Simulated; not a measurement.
# How much do the gradients of MgO with Fe replacing Mg depend on the method?

Cell: a supercell of MgO (rock salt type, Fm-3m) built from a refined structure from the COD, with the ions relaxed around the defect (PBE).

```cif
data_structure
_symmetry_space_group_name_H-M 'P 1'
_symmetry_Int_Tables_number 1
_cell_length_a 8.9456
_cell_length_b 8.9456
_cell_length_c 8.9456
_cell_angle_alpha 60.000
_cell_angle_beta 60.000
_cell_angle_gamma 60.000
_cell_volume 506.19
loop_
_atom_site_label
_atom_site_type_symbol
_atom_site_fract_x
_atom_site_fract_y
_atom_site_fract_z
_atom_site_occupancy
Fe1 Fe 0.00000 0.00000 0.00029 1
Mg2 Mg 0.00000 0.00000 0.33603 1
Mg3 Mg 0.00000 0.00000 0.66451 1
Mg4 Mg 0.00001 0.33577 0.00025 1
Mg5 Mg 0.00037 0.33321 0.33346 1
Mg6 Mg 0.99999 0.33575 0.66451 1
Mg7 Mg 0.00001 0.66425 0.00026 1
Mg8 Mg 0.99999 0.66423 0.33603 1
Mg9 Mg 0.99963 0.66679 0.66705 1
Mg10 Mg 0.33577 0.00001 0.00025 1
Mg11 Mg 0.33321 0.00037 0.33346 1
Mg12 Mg 0.33575 0.99999 0.66451 1
Mg13 Mg 0.33321 0.33321 0.00061 1
Mg14 Mg 0.33320 0.33320 0.33346 1
Mg15 Mg 0.33470 0.33470 0.66555 1
Mg16 Mg 0.33576 0.66424 0.00025 1
Mg17 Mg 0.33470 0.66530 0.33495 1
Mg18 Mg 0.33471 0.66529 0.66554 1
Mg19 Mg 0.66425 0.00001 0.00026 1
Mg20 Mg 0.66423 0.99999 0.33603 1
Mg21 Mg 0.66679 0.99963 0.66705 1
Mg22 Mg 0.66424 0.33576 0.00025 1
Mg23 Mg 0.66530 0.33470 0.33495 1
Mg24 Mg 0.66529 0.33471 0.66554 1
Mg25 Mg 0.66680 0.66680 0.99987 1
Mg26 Mg 0.66530 0.66530 0.33496 1
Mg27 Mg 0.66679 0.66679 0.66704 1
O28 O 0.16625 0.16625 0.16649 1
O29 O 0.16625 0.16625 0.50149 1
O30 O 0.16359 0.16359 0.83666 1
O31 O 0.16625 0.50125 0.16649 1
O32 O 0.16709 0.50000 0.50024 1
O33 O 0.16710 0.50000 0.83314 1
O34 O 0.16358 0.83642 0.16383 1
O35 O 0.16709 0.83291 0.50024 1
O36 O 0.16359 0.83641 0.83665 1
O37 O 0.50125 0.16625 0.16649 1
O38 O 0.50000 0.16709 0.50024 1
O39 O 0.50000 0.16710 0.83314 1
O40 O 0.50000 0.50000 0.16733 1
O41 O 0.50000 0.50000 0.50026 1
O42 O 0.50000 0.50000 0.83314 1
O43 O 0.50000 0.83291 0.16733 1
O44 O 0.50000 0.83290 0.50024 1
O45 O 0.49875 0.83375 0.83399 1
O46 O 0.83642 0.16358 0.16383 1
O47 O 0.83291 0.16709 0.50024 1
O48 O 0.83641 0.16359 0.83665 1
O49 O 0.83291 0.50000 0.16733 1
O50 O 0.83290 0.50000 0.50024 1
O51 O 0.83375 0.49875 0.83399 1
O52 O 0.83641 0.83641 0.16383 1
O53 O 0.83375 0.83375 0.49899 1
O54 O 0.83375 0.83375 0.83399 1
```

Atom numbers follow the list; atoms alike are taken as one site, whose name carries the number of the first.

First run. Level of theory: DFT, PBE, plane waves and PAW, scalar-relativistic, collinear spin, 420 eV cutoff, Γ-centred 3×3×3 k-points, Fermi–Dirac smearing 0.01 eV, cell charge +1. Start moments as typed (μB): 5 on each Fe, none on the rest. The program fits them to the shells of the files, so those used differ somewhat.

```tsv
site	atom	V_zz (10²¹ V/m²)	η	m (μB)
Fe	1	<0.005	–	3.81
Mg2	2	-0.26	0.15	0.00
Mg15	15	0.47	0.00	0.00
O28	28	0.039	0.02	0.00
O30	30	2.46	0.00	0.12
O32	32	0.36	0.36	0.00
```

Second run. The same atoms and settings, except that a Hubbard term is added (U = 4.0 eV on Fe d).

(1) What does the second run give?

Results:

(1) 

```csv
site,atom,V_zz,η,change of V_zz,m (μB)
Fe,1,<0.005,–,0.00,3.95
Mg2,2,-0.26,0.20,0.00,0.00
Mg15,15,0.49,0.00,+0.02,0.00
O28,28,0.036,0.02,0.00,0.00
O30,30,2.89,0.00,+0.43,0.10
O32,32,0.35,0.39,-0.01,0.00
```

The largest change of V_zz is on O30, from 2.46 to 2.89. In per cent, |V_zz| changes by +17 on O (all sites that start above 0.5). Other sites with |V_zz| of 0.02 or less aren't listed. Isomer shifts (Fe against α-Fe, from the density at the nucleus and a line fitted to measured compounds for each functional; the lines scatter by about 0.1 mm/s, so smaller changes between functionals mean little): Fe 0.55 → 0.38 mm/s.

The defect repeats with the cell of 54 atoms, so it feels its images: sites between two images don't show the values beside a lone defect, and zeros or small values of η there can come from the images' arrangement. A uniform background compensates the cell's charge.
For the first run: The centre was started off its lattice site, so that it could distort. The cell keeps the host's lattice, and with the defect in it the PBE pressure is 6 GPa (in a charged cell this depends on the convention for the mean potential).
For the second run: The cell keeps the host's lattice, and with the defect in it the PBE+U pressure is 6 GPa (in a charged cell this depends on the convention for the mean potential).

Of two timed runs behind this (inputs of 54 atoms), the shorter needed 2.1 min of wall time and the longer 9.4 min, on 4 threads of Arm Neoverse V1 or Intel Xeon at 2.6 GHz (Ice Lake). Launch command: `dft run input.yaml --threads 4 --pin off --max-ram 10240MiB --backend cpu --events-out ev --progress --plain --runs-dir out`. The machines were shared, and the program was a development build.
